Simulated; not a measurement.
# CuPd: levels with and without spin–orbit coupling

```
CELL_PARAMETERS angstrom
2.98800 0.00000 0.00000
0.00000 2.98800 0.00000
0.00000 0.00000 2.98800
ATOMIC_POSITIONS crystal
Cu 0.00000 0.00000 0.00000
Pd 0.50000 0.50000 0.50000
```

Atoms are numbered in the order listed.

The cell is COD entry 9008813, as deposited and not checked against the literature; nothing was relaxed.

Spin polarisation is left out, and whether a magnetic state lies lower isn't shown here.

Methods: DFT, PBE, all-electron LAPW, scalar-relativistic; DFT, PBE, all-electron LAPW, Dirac equation with spin-orbit coupling.

The runs use a Γ-centred 14×14×14 k mesh, Fermi–Dirac smearing of 0.03 eV, basis error target 1 meV/atom, no spin polarisation.

Levels between -8 and 5 eV, each run counted from its own valence-band top where it has a gap, else its Fermi level. Scalar levels are listed once for both spins; with the coupling every spinor state is counted. Levels near the edges of the range can cross them.

(1) At Γ (0.000, 0.000, 0.000) the scalar-relativistic levels are -7.76, -4.49 (×2), -2.40 (×3), -1.08 (×2), -0.11 (×3). What are they with spin–orbit coupling?

(2) At X (0.000, 0.500, 0.000) the scalar-relativistic levels are -4.49, -3.95, -3.19, -2.41, -2.11 (×2), -1.92 (×2), -1.56, -1.00, -0.57, 1.13. What are they with spin–orbit coupling?

(3) At R (0.500, 0.500, 0.500) the scalar-relativistic levels are -3.86 (×3), -2.59 (×3), -1.20 (×2), -0.18 (×2). What are they with spin–orbit coupling?

## Answers

(1) -7.78 (×2), -4.52 (×4), -2.51 (×4), -2.28 (×2), -1.07 (×4), -0.21 (×4), 0.06 (×2).

(2) -4.52 (×2), -3.97 (×2), -3.25 (×2), -2.45 (×2), -2.24 (×2), -2.05 (×2), -2.01 (×2), -1.88 (×2), -1.54 (×2), -1.00 (×2), -0.58 (×2), 1.12 (×2).

(3) -3.94 (×4), -3.77 (×2), -2.64 (×4), -2.56 (×2), -1.20 (×4), -0.20 (×4).

Run times: of two timed runs behind this (inputs of 2 atoms), the shorter took 25 s of wall time and the longer 3.4 min, on one thread (processor not recorded). The program was a development build.
